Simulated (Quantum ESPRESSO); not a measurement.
# MgSiP2 (I-42d) in Quantum ESPRESSO: notebook

One crystal, MgSiP2, is run at these levels: PBEsol; tasks: single point, equation of state.

Everything below comes from runs of Quantum ESPRESSO 7.5. Logs are shortened: lines on timing, memory, paths and dates and some standing lists are left out, and cuts for length are marked.

## (1) The structure

It takes space group I-42d (No. 122, tetragonal). Conventional cell: a = 5.721 Å, b = 5.721 Å, c = 10.095 Å, α = 90.00°, β = 90.00°, γ = 90.00°. P (site symmetry 2) is surrounded by 2 Mg at 2.32 Å and 2 Si at 2.45 Å. Si (site symmetry -4) is surrounded by 4 P at 2.45 Å. Mg (site symmetry -4) is surrounded by 4 P at 2.32 Å.

## (2) Single point, PBEsol, 19.41 Å³/atom

Input file pw.in:

```
&CONTROL
  calculation = 'scf'
  prefix = 'pwscf'
  outdir = './tmp'
  pseudo_dir = './pseudo'
  tstress = .true.
  disk_io = 'nowf'
/
&SYSTEM
  ibrav = 0
  nat = 8
  ntyp = 3
  ecutwfc = 45
  ecutrho = 360
  nbnd = 33
  occupations = 'smearing'
  smearing = 'fd'
  degauss = 0.00367493
/
&ELECTRONS
  conv_thr = 1.6d-09
  electron_maxstep = 120
  mixing_beta = 0.5
/
ATOMIC_SPECIES
P     30.9738 p_pbesol_v1.5.uspp.F.UPF
Si    28.0850 si_pbesol_v1.uspp.F.UPF
Mg    24.3050 mg_pbesol_v1.4.uspp.F.UPF
CELL_PARAMETERS angstrom
  -2.8021060640    2.8021060640    4.9444608837
   2.8021060640   -2.8021060640    4.9444608837
   2.8021060640    2.8021060640   -4.9444608837
ATOMIC_POSITIONS crystal
P      0.1450000000    0.6250000000    0.0200000000
P      0.8750000000    0.8550000000    0.4800000000
P      0.6050000000    0.1250000000    0.9800000000
P      0.3750000000    0.3950000000    0.5200000000
Si     0.7500000000    0.2500000000    0.5000000000
Si     0.0000000000    0.0000000000    0.0000000000
Mg     0.2500000000    0.7500000000    0.5000000000
Mg     0.5000000000    0.5000000000    0.0000000000
K_POINTS automatic
7 7 7 0 0 0
```

Potentials or basis: GBRV 1.5 PBEsol.

Launch:

```
> OMP_NUM_THREADS=1 mpirun -n 2 pw.x -nk 2 -in pw.in > pw.out
```

pw.out:

```text
This program is part of the open-source Quantum ESPRESSO suite
     for quantum simulation of materials; please cite
[... 13 lines left out ...]
     --------------------
     sticks:   dense  smooth     PW     G-vecs:    dense   smooth      PW
     Sum        4021    1993    585               120877    42679    6749

     Using Slab Decomposition

     bravais-lattice index     =            0
     lattice parameter (alat)  =      11.9743  a.u.
     unit-cell volume          =    1047.9599 (a.u.)^3
     number of atoms/cell      =            8
     number of atomic types    =            3
     number of electrons       =        48.00
     number of Kohn-Sham states=           33
     kinetic-energy cutoff     =      45.0000  Ry
     charge density cutoff     =     360.0000  Ry
     scf convergence threshold =      1.6E-09
     mixing beta               =       0.5000
     number of iterations used =            8  plain     mixing
     Exchange-correlation= SLA  PW   PSX  PSC
                           (   1   4  10   8   0   0   0)

     celldm(1)=  11.974258  celldm(2)=   0.000000  celldm(3)=   0.000000
     celldm(4)=   0.000000  celldm(5)=   0.000000  celldm(6)=   0.000000

     crystal axes: (cart. coord. in units of alat)
               a(1) = (  -0.442216   0.442216   0.780314 )
               a(2) = (   0.442216  -0.442216   0.780314 )
               a(3) = (   0.442216   0.442216  -0.780314 )

     reciprocal axes: (cart. coord. in units 2 pi/alat)
               b(1) = (  0.000000  1.130668  0.640768 )
               b(2) = (  1.130668  0.000000  0.640768 )
               b(3) = (  1.130668  1.130668  0.000000 )

     PseudoPot. # 1 for P  read from file:
     p_pbesol_v1.5.uspp.F.UPF
     Pseudo is Ultrasoft + core correction, Zval =  5.0
     Generated by new atomic code, or converted to UPF format
     Using radial grid of  903 points,  6 beta functions with:
                l(1) =   0
                l(2) =   0
                l(3) =   1
                l(4) =   1
                l(5) =   2
                l(6) =   2
     Q(r) pseudized with  8 coefficients,  rinner =    1.300   1.300   1.300
                                                       1.300   1.300

     PseudoPot. # 2 for Si read from file:
     si_pbesol_v1.uspp.F.UPF
     Pseudo is Ultrasoft + core correction, Zval =  4.0
     Generated by new atomic code, or converted to UPF format
     Using radial grid of  899 points,  6 beta functions with:
                l(1) =   0
                l(2) =   0
                l(3) =   1
                l(4) =   1
                l(5) =   2
                l(6) =   2
     Q(r) pseudized with  8 coefficients,  rinner =    0.900   0.900   0.900
                                                       0.900   0.900

     PseudoPot. # 3 for Mg read from file:
     mg_pbesol_v1.4.uspp.F.UPF
     Pseudo is Ultrasoft, Zval = 10.0
     Generated by new atomic code, or converted to UPF format
     Using radial grid of  821 points,  7 beta functions with:
                l(1) =   0
                l(2) =   0
                l(3) =   0
                l(4) =   1
                l(5) =   1
                l(6) =   2
                l(7) =   2
     Q(r) pseudized with  8 coefficients,  rinner =    1.200   1.200   1.200
                                                       1.200   1.200

     atomic species   valence    mass     pseudopotential
     P                 5.00    30.97380     P ( 1.00)
     Si                4.00    28.08500     Si( 1.00)
     Mg               10.00    24.30500     Mg( 1.00)

      8 Sym. Ops. (no inversion) found ( 4 have fractional translation)

   Cartesian axes

     site n.     atom                  positions (alat units)
         1        P      tau(   1) = (   0.2211082  -0.2034195   0.5852352  )
         2        P      tau(   2) = (   0.2034195   0.2211082   0.9753920  )
         3        P      tau(   3) = (   0.2211082   0.6456359  -0.1950784  )
         4        P      tau(   4) = (   0.2387968   0.2211082   0.1950784  )
         5        Si     tau(   5) = (   0.0000000   0.4422164   0.3901568  )
         6        Si     tau(   6) = (   0.0000000   0.0000000   0.0000000  )
         7        Mg     tau(   7) = (   0.4422164   0.0000000   0.3901568  )
         8        Mg     tau(   8) = (   0.0000000   0.0000000   0.7803136  )

     number of k points=    40  Fermi-Dirac smearing, width (Ry)=  0.0037
                       cart. coord. in units 2pi/alat
        k(    1) = (   0.0000000   0.0000000   0.0000000), wk =   0.0058309
        k(    2) = (   0.1615240   0.1615240   0.0000000), wk =   0.0233236
        k(    3) = (   0.3230481   0.3230481   0.0000000), wk =   0.0233236
        k(    4) = (   0.4845721   0.4845721   0.0000000), wk =   0.0233236
        k(    5) = (   0.1615240   0.0000000   0.0915383), wk =   0.0466472
        k(    6) = (   0.3230481   0.1615240   0.0915383), wk =   0.0932945
[... 32 lines left out ...]
        k(   39) = (  -0.0000000  -0.0000000   0.5492297), wk =   0.0116618
        k(   40) = (  -0.0000000   0.9691442  -0.0000000), wk =   0.0233236

     Dense  grid:   120877 G-vectors     FFT dimensions: (  80,  80,  80)

     Smooth grid:    42679 G-vectors     FFT dimensions: (  60,  60,  54)

     Initial potential from superposition of free atoms

     starting charge      47.3976, renormalised to      48.0000
     Starting wfcs are   34 randomized atomic wfcs

     Self-consistent Calculation

     iteration #  1     ecut=    45.00 Ry     beta= 0.50
     Davidson diagonalization with overlap
     ethr =  1.00E-02,  avg # of iterations =  5.8

     Threshold (ethr) on eigenvalues was too large:
     Diagonalizing with lowered threshold

     Davidson diagonalization with overlap
     ethr =  8.63E-04,  avg # of iterations =  1.1

     total energy              =    -331.20519789 Ry
     estimated scf accuracy    <       0.40822146 Ry
[... 50 lines left out ...]
     iteration #  9     ecut=    45.00 Ry     beta= 0.50
     Davidson diagonalization with overlap
     ethr =  3.64E-11,  avg # of iterations =  4.8

     End of self-consistent calculation

          k = 0.0000 0.0000 0.0000 (  5331 PWs)   bands (ev):

   -67.8829 -67.8827 -34.9035 -34.9002 -34.8700 -34.8700 -34.8680 -34.8680
    -6.2336  -3.5396  -3.5396  -3.1701  -1.4991   0.0501   2.2479   2.2479
     2.2837   2.2856   2.3831   3.3168   3.3168   5.7324   5.7324   6.2199
     6.6943   6.9548   8.5516   9.4486   9.7233   9.7233  11.0750  11.0750
    12.8246
[... 75 lines left out ...]
   -67.8828 -67.8828 -34.9024 -34.9015 -34.8697 -34.8693 -34.8686 -34.8682
    -5.0788  -4.6499  -4.1344  -3.8527  -0.7564  -0.0977   1.3810   1.8493
     2.7797   3.4234   3.7100   3.9326   4.4639   4.7083   5.0013   5.5633
     7.8987   8.1276   8.9239   9.2575   9.3841   9.7589  10.1952  10.4404
    11.3175

          k = 0.1615-0.1615 0.1831 (  5345 PWs)   bands (ev):

   -67.8829 -67.8827 -34.9033 -34.9005 -34.8699 -34.8699 -34.8680 -34.8680
    -6.0007  -3.8129  -3.7225  -3.4527  -1.1629  -0.0080   1.7802   2.1673
     2.5555   2.7157   2.9947   3.7124   3.7328   4.4759   5.4879   5.9387
     7.0824   7.9331   8.4319   9.2698   9.4275  10.0173  10.4107  10.9728
    11.9345
[... 19 lines left out ...]
   -67.8829 -67.8828 -34.9026 -34.9013 -34.8697 -34.8697 -34.8682 -34.8682
    -5.3770  -4.3715  -4.0818  -3.8104  -0.7637  -0.0079   1.3622   2.2079
     2.7892   2.9585   3.6559   3.6896   4.3490   4.6897   5.1649   5.7069
     7.6834   7.7198   8.7398   8.9625   9.7103   9.9953  10.2458  10.8118
    11.2913

          k = 0.1615-0.3230 0.2746 (  5347 PWs)   bands (ev):

   -67.8829 -67.8827 -34.9029 -34.9009 -34.8700 -34.8697 -34.8682 -34.8679
    -5.6937  -4.2414  -3.8351  -3.6136  -0.9346   0.0870   1.5815   2.2079
     2.6758   3.0504   3.1810   3.4966   4.1191   4.4949   5.1505   5.7889
     7.5784   8.0538   8.6202   9.1325   9.4315  10.0840  10.3859  10.9145
    11.6552
[... 51 lines left out ...]
   -67.8829 -67.8827 -34.9028 -34.9010 -34.8702 -34.8697 -34.8682 -34.8678
    -5.6139  -4.3853  -3.9300  -3.5725  -0.8409   0.1651   1.8598   2.0894
     2.6683   3.1712   3.3320   3.7791   3.8085   4.3515   4.7847   5.8391
     7.7302   8.0784   8.5141   8.8927   9.2574   9.7748  10.5248  10.6677
    11.4968

          k = 0.1615-0.1615 0.3662 (  5339 PWs)   bands (ev):

   -67.8829 -67.8827 -34.9028 -34.9010 -34.8701 -34.8701 -34.8679 -34.8679
    -5.7366  -4.1761  -3.7827  -3.7321  -0.8296  -0.1409   1.8601   2.5109
     2.8983   3.1964   3.3041   3.4423   4.0198   4.2980   5.1195   5.6513
     7.2678   7.7313   8.1406   8.7582   8.8794   9.6067  10.5473  10.8938
    11.0717

          k =-0.0000 0.6461-0.1831 (  5347 PWs)   bands (ev):

   -67.8829 -67.8828 -34.9027 -34.9012 -34.8702 -34.8693 -34.8685 -34.8678
    -5.2942  -4.7785  -4.0575  -3.4946  -0.7962   0.4672   1.9081   1.9467
     2.3821   2.7512   3.2329   3.8117   4.0403   4.5987   4.8915   5.5504
     8.2232   8.6186   8.9543   9.3957   9.6570  10.1375  10.4286  10.4655
    10.7711

          k =-0.9691-0.3230-0.1831 (  5348 PWs)   bands (ev):

   -67.8829 -67.8828 -34.9025 -34.9013 -34.8701 -34.8698 -34.8681 -34.8678
    -5.3767  -4.5141  -4.0945  -3.7175  -0.6521   0.0768   1.6872   2.4061
     2.5826   3.1892   3.3864   3.7420   4.1819   4.5527   4.7726   5.6715
     7.6805   7.8154   8.5592   8.8299   9.3684   9.8232  10.4730  10.6519
    11.1742
[... 11 lines left out ...]
   -67.8828 -67.8828 -34.9025 -34.9013 -34.8701 -34.8693 -34.8685 -34.8679
    -5.1921  -4.6833  -4.2386  -3.5940  -0.7040   0.2247   1.6705   2.1699
     2.3924   3.0741   3.2808   3.7832   4.1458   4.5315   5.1397   5.5563
     8.0534   8.5662   8.8650   9.2164   9.6179  10.0496  10.2387  10.5773
    10.7802

          k =-0.8076-0.3230-0.0915 (  5356 PWs)   bands (ev):

   -67.8828 -67.8828 -34.9022 -34.9017 -34.8698 -34.8698 -34.8681 -34.8681
    -5.0391  -4.6645  -4.1118  -4.0327  -0.4296  -0.1138   1.5760   1.8581
     2.9886   3.2234   3.6993   3.7645   4.4799   4.5571   4.9112   5.4397
     7.8811   7.9848   8.8708   8.9473   9.6227   9.8167  10.2831  10.3387
    10.9326

          k =-0.0000 0.3230-0.0000 (  5345 PWs)   bands (ev):

   -67.8829 -67.8827 -34.9033 -34.9005 -34.8700 -34.8695 -34.8684 -34.8679
    -5.9504  -3.9447  -3.8545  -3.2413  -1.1819   0.1747   1.7646   2.0187
     2.3539   2.6556   2.6632   3.9238   3.9648   4.5280   5.2940   5.6147
     7.8111   8.0545   8.8790   9.3425   9.5638  10.5233  10.5672  11.2800
    12.0735
[... 27 lines left out ...]
   -67.8829 -67.8828 -34.9026 -34.9012 -34.8702 -34.8701 -34.8678 -34.8677
    -5.6043  -4.4882  -3.8257  -3.6076  -0.7911  -0.3102   2.2643   2.6979
     3.1243   3.3677   3.4828   3.7521   3.8181   4.2717   4.7722   5.3261
     7.1310   7.4520   8.0288   8.1824   8.5289   9.5195  10.2978  10.9189
    11.3586

          k =-0.0000 0.8076-0.0915 (  5347 PWs)   bands (ev):

   -67.8828 -67.8828 -34.9023 -34.9015 -34.8702 -34.8699 -34.8681 -34.8677
    -5.2272  -4.7400  -4.2301  -3.5468  -0.6823   0.1356   2.0779   2.4646
     2.6075   3.0967   3.3680   3.7838   4.0269   4.4216   4.8383   5.5177
     7.5348   7.9952   8.1854   8.6773   9.3440   9.6003  10.4880  10.8686
    11.0538

          k =-0.9691-0.1615-0.0915 (  5338 PWs)   bands (ev):

   -67.8828 -67.8828 -34.9022 -34.9016 -34.8702 -34.8702 -34.8678 -34.8678
    -5.3143  -4.7680  -3.8256  -3.8155  -0.5452  -0.3253   2.1488   2.6205
     3.1719   3.3156   3.6608   3.6778   4.1614   4.3233   4.7984   5.0471
     7.3098   7.3894   7.9934   8.1303   8.9682   9.4049  10.6081  10.8953
    11.2918
[... 19 lines left out ...]
   -67.8828 -67.8828 -34.9023 -34.9015 -34.8703 -34.8703 -34.8676 -34.8676
    -5.4256  -4.8418  -3.6414  -3.6414  -0.7815  -0.5969   2.9566   3.0857
     3.0857   3.6378   3.8210   3.8783   3.8783   3.9192   4.7799   4.7799
     6.8388   7.0517   7.5386   7.5386   8.5874   9.2164  10.1726  10.9366
    11.8244

          k =-0.0000 0.9691-0.0000 (  5334 PWs)   bands (ev):

   -67.8828 -67.8828 -34.9020 -34.9018 -34.8703 -34.8702 -34.8677 -34.8676
    -5.1112  -5.0893  -3.8639  -3.6191  -0.6772  -0.4165   2.6683   2.8840
     2.9913   3.6399   3.6453   3.6792   3.9600   4.4301   4.6035   4.9485
     7.0534   7.2530   7.5857   7.7607   9.0421   9.1145  10.6601  10.7186
    11.4587

     the Fermi energy is     6.4530 ev

!    total energy              =    -331.28435092 Ry
     estimated scf accuracy    <          1.5E-09 Ry
     smearing contrib. (-TS)   =      -0.00000337 Ry
     internal energy E=F+TS    =    -331.28434754 Ry

     The total energy is F=E-TS. E is the sum of the following terms:
     one-electron contribution =    -229.04574528 Ry
     hartree contribution      =     124.98003537 Ry
     xc contribution           =     -65.52308470 Ry
     ewald contribution        =    -161.69555293 Ry

     convergence has been achieved in   9 iterations

     Computing stress (Cartesian axis) and pressure

          total   stress  (Ry/bohr**3)                   (kbar)     P=       63.67
   0.00032037   0.00000000   0.00000000           47.13        0.00        0.00
  -0.00000000   0.00032037  -0.00000000           -0.00       47.13       -0.00
   0.00000000   0.00000000   0.00065770            0.00        0.00       96.75

=------------------------------------------------------------------------------=
   JOB DONE.
=------------------------------------------------------------------------------=
```

Wall time 63 s (2 MPI ranks of AMD EPYC 9R45 (Zen 5), shared host); peak memory 0.76 GiB.

What came out:

```yaml
Free_energy: -4507.3532 eV
Pressure: 6.4 GPa
Band_gap_on_the_k_mesh: 0.47 eV, direct
```

Caveat: an odd mesh through Γ misses points on the zone boundary, where band edges often lie.

## (3) Single point, PBEsol, 19.82 Å³/atom

Edit pw.in of step 2 so:

```diff
@@ -29,5 +29,5 @@
 CELL_PARAMETERS angstrom
-  -2.8021060640    2.8021060640    4.9444608837
-   2.8021060640   -2.8021060640    4.9444608837
-   2.8021060640    2.8021060640   -4.9444608837
+  -2.8218398554    2.8218398554    4.9792821781
+   2.8218398554   -2.8218398554    4.9792821781
+   2.8218398554    2.8218398554   -4.9792821781
 ATOMIC_POSITIONS crystal
```

Potentials or basis: GBRV 1.5 PBEsol.

Launch:

```
> OMP_NUM_THREADS=1 mpirun -n 2 pw.x -nk 2 -in pw.in > pw.out
```

Run time: 65 s. Hardware: 2 MPI ranks of AMD EPYC 9R45 (Zen 5), shared host; peak memory 0.78 GiB.

It converged, with:

| Property | Result |
| --- | --- |
| Free energy | -4507.4648 eV |
| Pressure | 4.4 GPa |
| Band gap on the k mesh | 0.53 eV, direct |

Caveat: an odd mesh through Γ misses points on the zone boundary, where band edges often lie.

## (4) Single point, PBEsol, 20.24 Å³/atom

Edit pw.in of step 3 so:

```diff
@@ -29,5 +29,5 @@
 CELL_PARAMETERS angstrom
-  -2.8218398554    2.8218398554    4.9792821781
-   2.8218398554   -2.8218398554    4.9792821781
-   2.8218398554    2.8218398554   -4.9792821781
+  -2.8413014350    2.8413014350    5.0136231403
+   2.8413014350   -2.8413014350    5.0136231403
+   2.8413014350    2.8413014350   -5.0136231403
 ATOMIC_POSITIONS crystal
```

Launch:

```
> OMP_NUM_THREADS=1 mpirun -n 2 pw.x -nk 2 -in pw.in > pw.out
```

Wall time 65 s (2 MPI ranks of AMD EPYC 9R45 (Zen 5), shared host); peak memory 0.78 GiB.

Results (log left out):

```
Free energy            : -4507.5383 eV
Pressure               : 2.7 GPa
Band gap on the k mesh : 0.58 eV, direct
```

Caveat: an odd mesh through Γ misses points on the zone boundary, where band edges often lie.

## (5) Single point, PBEsol, 20.65 Å³/atom

Edit pw.in of step 4 so:

```diff
@@ -29,5 +29,5 @@
 CELL_PARAMETERS angstrom
-  -2.8413014350    2.8413014350    5.0136231403
-   2.8413014350   -2.8413014350    5.0136231403
-   2.8413014350    2.8413014350   -5.0136231403
+  -2.8605000000    2.8605000000    5.0475000000
+   2.8605000000   -2.8605000000    5.0475000000
+   2.8605000000    2.8605000000   -5.0475000000
 ATOMIC_POSITIONS crystal
```

Launch:

```
> OMP_NUM_THREADS=1 mpirun -n 2 pw.x -nk 2 -in pw.in > pw.out
```

It took 66 s on 2 MPI ranks of AMD EPYC 9R45 (Zen 5), shared host; peak memory 0.8 GiB.

It converged, with:

| Quantity | Value |
| --- | --- |
| Free energy | -4507.5774 eV |
| Pressure | 1.1 GPa |
| Band gap on the k mesh | 0.61 eV, indirect (least direct gap 0.63 eV) |

Caveat: an odd mesh through Γ misses points on the zone boundary, where band edges often lie.

## (6) Single point, PBEsol, 21.06 Å³/atom

Edit pw.in of step 5 so:

```diff
@@ -29,5 +29,5 @@
 CELL_PARAMETERS angstrom
-  -2.8605000000    2.8605000000    5.0475000000
-   2.8605000000   -2.8605000000    5.0475000000
-   2.8605000000    2.8605000000   -5.0475000000
+  -2.8794442607    2.8794442607    5.0809281265
+   2.8794442607   -2.8794442607    5.0809281265
+   2.8794442607    2.8794442607   -5.0809281265
 ATOMIC_POSITIONS crystal
```

Potentials or basis: GBRV 1.5 PBEsol.

Launch:

```
> OMP_NUM_THREADS=1 mpirun -n 2 pw.x -nk 2 -in pw.in > pw.out
```

Run time: 69 s. Hardware: 2 MPI ranks of AMD EPYC 9R45 (Zen 5), shared host; peak memory 0.82 GiB.

It converged, with:

```
Free energy            : -4507.5855 eV
Pressure               : -0.3 GPa
Band gap on the k mesh : 0.61 eV, indirect (least direct gap 0.67 eV)
```

Caveat: an odd mesh through Γ misses points on the zone boundary, where band edges often lie.

## (7) Single point, PBEsol, 21.48 Å³/atom

Edit pw.in of step 6 so:

```diff
@@ -29,5 +29,5 @@
 CELL_PARAMETERS angstrom
-  -2.8794442607    2.8794442607    5.0809281265
-   2.8794442607   -2.8794442607    5.0809281265
-   2.8794442607    2.8794442607   -5.0809281265
+  -2.8981424746    2.8981424746    5.1139220908
+   2.8981424746   -2.8981424746    5.1139220908
+   2.8981424746    2.8981424746   -5.1139220908
 ATOMIC_POSITIONS crystal
```

Launch:

```
> OMP_NUM_THREADS=1 mpirun -n 2 pw.x -nk 2 -in pw.in > pw.out
```

It took 70 s on 2 MPI ranks of AMD EPYC 9R45 (Zen 5), shared host; peak memory 0.82 GiB.

The run converged. Its results:

```yaml
Free_energy: -4507.5658 eV
Pressure: -1.6 GPa
Band_gap_on_the_k_mesh: 0.60 eV, indirect (least direct gap 0.71 eV)
```

Caveat: an odd mesh through Γ misses points on the zone boundary, where band edges often lie.

## (8) Single point, PBEsol, 21.89 Å³/atom

Edit pw.in of step 7 so:

```diff
@@ -29,5 +29,5 @@
 CELL_PARAMETERS angstrom
-  -2.8981424746    2.8981424746    5.1139220908
-   2.8981424746   -2.8981424746    5.1139220908
-   2.8981424746    2.8981424746   -5.1139220908
+  -2.9166024785    2.9166024785    5.1464957212
+   2.9166024785   -2.9166024785    5.1464957212
+   2.9166024785    2.9166024785   -5.1464957212
 ATOMIC_POSITIONS crystal
```

Launch:

```
> OMP_NUM_THREADS=1 mpirun -n 2 pw.x -nk 2 -in pw.in > pw.out
```

It took 70 s on 2 MPI ranks of AMD EPYC 9R45 (Zen 5), shared host; peak memory 0.84 GiB.

The run converged. Its results:

| Property | Result |
| --- | --- |
| Free energy | -4507.5208 eV |
| Pressure | -2.8 GPa |
| Band gap on the k mesh | 0.60 eV, indirect (least direct gap 0.75 eV) |

Caveat: an odd mesh through Γ misses points on the zone boundary, where band edges often lie.

## (9) Equation of state, PBEsol

Potentials or basis: GBRV 1.5 PBEsol.

No new run: the results of the series are fitted here.

Results:

```yaml
Equilibrium_volume: 20.97 Å³/atom
Bulk_modulus_at_fixed_shape_and_positions: 70 GPa
Pressure_derivative_of_the_bulk_modulus: 4.2
```

Energy against volume, from the lowest point:
| volume (Å³/atom) | energy (meV/atom) |
| --- | --- |
| 19.411 | 29.04 |
| 19.824 | 15.09 |
| 20.237 | 5.91 |
| 20.650 | 1.02 |
| 21.063 | 0.00 |
| 21.477 | 2.47 |
| 21.890 | 8.09 |

Caveat: the cell was scaled at fixed shape and fractional positions, which overstates the stiffness of a crystal with free parameters, most of all of layers and chains.
